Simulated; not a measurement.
# BiIO

```xyz
6
Lattice="3.9850 0.0000 0.0000 0.0000 3.9850 0.0000 0.0000 0.0000 9.1290" Properties=species:S:1:pos:R:3 pbc="T T T"
Bi    0.0000    1.9925    1.2050
Bi    1.9925    0.0000    7.9240
I     0.0000    1.9925    6.0982
I     1.9925    0.0000    3.0308
O     0.0000    0.0000    0.0000
O     1.9925    1.9925    0.0000
```

Atoms are numbered in the order listed.

The cell is COD entry 9009164, as deposited and not checked against the literature; nothing was relaxed.

Spin–orbit coupling is left out, though it moves levels of the heavy atoms by tenths of an eV or more.

All numbers are computed: DFT, PBE, all-electron LAPW, scalar-relativistic; DFT, PBE, PAW with the program's default frozen-core files, scalar-relativistic.

For LAPW: a Γ-centred 5×5×3 k mesh, Fermi–Dirac smearing of 0.03 eV, basis error target 1 meV/atom, no spin polarisation. PAW takes a cutoff of 420 eV at this cell. The runs share mesh, smearing and spin set-up. Values come from LAPW unless marked.

```json
{"Pressure at this cell": "3.93 GPa", "Band gap": "1.56 eV, indirect from the line Z (0, 0, 0.5)–R (0, 0.5, 0.5) to the line Γ–Z (0, 0, 0.5)", "Stress xx, yy, zz (compression positive)": "3.91, 3.91, 3.97 GPa", "Largest force": "0.01068 Ha/bohr on Bi1", "Smallest direct gap on the path": "1.82 eV", "Löwdin charges (with 0.24 e of the cell spilling out of the atomic basis, so their sizes and signs hang on that basis)": "Bi1 1.17, I3 -0.27, O5 -0.78 e", "Bader charges (from the PAW run)": "Bi1 +1.69, I3 -0.50, O5 -1.19 e", "Volume per atom": "24.16 Å³"}
```

Cost: of two timed runs behind this (inputs of 6 atoms), the shorter took 26 s of wall time and the longer 58 s, on 2 threads (processor not recorded). The program was a development build.
